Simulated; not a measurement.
## Ho, hcp: geometry optimisation

Computed with DFT, revPBE, plane waves (420 eV) with PAW, scalar-relativistic. The PAW files were generated under PBE, with cores re-solved for the functional.

k-point mesh 10×10×6, Fermi-Dirac smearing 0.05 eV, starting moments 4.00, -4.00 μB. Cell and atoms relax.

Starting structure:

```yaml
crystal:
  lattice:
    - [3.5772988408, 0.0, 0.0]
    - [-1.7886494204, 3.0980316731, 0.0]
    - [0.0, 0.0, 5.6158]
  atoms:
    - { symbol: Ho, position: [0.3333333333, 0.6666666667, 0.25], spin: 4.0 }
    - { symbol: Ho, position: [0.6666666667, 0.3333333333, 0.75], spin: -4.0 }
hamiltonian:
  xc: revpbe
  pseudopotentials:
    kind: paw
    paw:
      Ho: "pseudopotentials/Ho.paw"
basis:
  ecutwfc: 420
  fft_grid_basis: typed
kpoints:
  mp_grid: { grid: [10, 10, 6], shift: [0, 0, 0] }
magnetization:
  spin_polarized: true
scf:
  occupations: { method: fermi_dirac, width: 0.05 }
relax:
  max_steps: 60
  f_tol: 0.01
  cell: {}
```

Task: The pressure at the start is 4.1 GPa. By how much does the volume change?

Result: From 31.12 to 36.40 Å³ per atom, 17.0 %. The final cell has a = 3.729 Å, c = 6.045 Å (c/a = 1.621).

Task: How much energy does the relaxation gain?

Result: 63.0 meV per atom.

Task: Which magnetic state does it end in?

Result: antiferromagnetic, largest moment 3.51 μB in the atomic sphere; moments 3.51, -3.51 μB.

The f occupation was not exhaustively searched.

The revPBE relaxation behind this (2 atoms in its input) needed 37 s on 4 threads (processor not recorded). The program was a development build.
